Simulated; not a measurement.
CaRhO3 (Cmcm): electronic heat capacity from the density of states

These are results of an electronic-structure code, DFT PBE, scalar-relativistic, plane waves, PAW, not measurements.

Plane waves to 420 eV, a k mesh through Γ of 12×12×6 on the computed 10-atom cell and Gaussian smearing (0.10 eV); collinear spin from starting moments 0 0 0.52 0.52 0.17 0.17 0.12 0.12 0.12 0.12 μB.

Relaxed cell: Cmcm, a = 3.142 Å, b = 9.876 Å, c = 7.348 Å, α = 90.00°, β = 90.00°, γ = 90.00°, 10 atoms in the primitive cell. Whether it is the stable form of this composition wasn't checked.

The density of states at the Fermi level is 4.262 states/eV in the cell of 10 atoms (2 formula units; both spins, tetrahedra on a 18×18×9 mesh). The run ends with a moment of 1.98 μB a cell (largest on a site 0.47 μB), and the figure is for this state; a paramagnetic sample can have a quite different one. Another magnetic order, if the compound takes it, can change N(E_F) and the shape of the cell a good deal, and may open a gap, where γ is close to zero.

Question: What Sommerfeld coefficient does this give?

Answer: Per formula unit N(E_F) = 2.131 states/eV. γ = (π²/3) k_B² N(E_F) N_A = 2.357 mJ/(mol K²) per state/eV, so γ = 5.0 mJ/(mol K²), a mole of formula units. This is the bare band result: a measured γ of the same phase and magnetic order is as a rule larger by a factor 1 + λ from phonons and spin fluctuations. N(E_F) at one energy is sensitive to the mesh where the density of states has sharp peaks.

Only this magnetic start was tried.

Timing: a run of the calculation behind this (10 atoms in its input, 3 SCF iterations) took 5.6 min on 2 threads of Arm Neoverse V1, with a peak memory of 2.8 GiB. Command: `dft run input.yaml --threads 2 --pin off --max-ram 5120MiB --backend cpu --events-out ev --progress --plain --runs-dir out`. The host was shared, and the program was a development build.
